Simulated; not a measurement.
# La2Ce2O7: a ladder of calculations

Cell of run 1: a computed structure from the Materials Project (it need not be an observed phase).

Space group Fd-3m:1 (No. 227); a = 11.1774 Å.

| site | Wyckoff | site symmetry | x | y | z |
| --- | --- | --- | --- | --- | --- |
| La | 16c | .-3m | 0.6250 | 0.3750 | 0.8750 |
| Ce | 16d | .-3m | 0.3750 | 0.1250 | 0.8750 |
| O9 | 8a | -43m | 0.5000 | 0.5000 | 0.0000 |
| O11 | 48f | 2.mm | 0.7806 | 0.5000 | 0.0000 |

One atom of each set is listed; the run and its k-mesh use a cell of 22 atoms with edges of 7.90, 7.90, 7.90 Å.

All runs are DFT with the program (plane waves and PAW, scalar-relativistic unless spin–orbit coupling is named, Γ-centred meshes, Fermi–Dirac smearing where given) in this cell.

Run 1: PBE, atoms as given; 420 eV, 4×4×4 k-points, smearing 0.02 eV.
Run 2: r2SCAN, atoms as given; 500 eV, 4×4×4 k-points, smearing 0.02 eV.
Run 3: LDA, atoms as given; 420 eV, 4×4×4 k-points, smearing 0.02 eV.

```tsv
run	La V_zz (η)	Ce V_zz (η)	O11 V_zz (η)
1	-12.00 (0.00)	34.2 (0.00)	1.49 (0.63)
2	-12.11 (0.00)	34.7 (0.00)	1.60 (0.61)
3	?	?	?
```

V_zz in 10²¹ V/m²; 3 of the 4 sets of like atoms are followed.

(1) Estimate the row of run 3.

## Answers

(1) La: -12.55 (0.00); Ce: 34.5 (0.00); O11: 1.55 (0.87). It lies nearest to run 2, from whose tensors on these sites it differs by 0.44 at most (largest principal value of the difference, on La).

Without spin–orbit coupling the gradients at and beside Ce can be off by some per cent, at some sites by more. The cell isn't the equilibrium one in run 3 (calculated pressure -6 GPa), and the entry's cell may itself be off.

Run times: 3 timed runs behind this (inputs of 22 atoms) took 52 s to 3 min of wall time each, on one thread of Arm Neoverse V1. Launch command: `dft run input.yaml --threads 1 --pin off --max-ram 2560MiB --backend cpu --events-out ev --progress --plain --runs-dir out`. The hosts were shared, so the times are rough. The program was a development build.
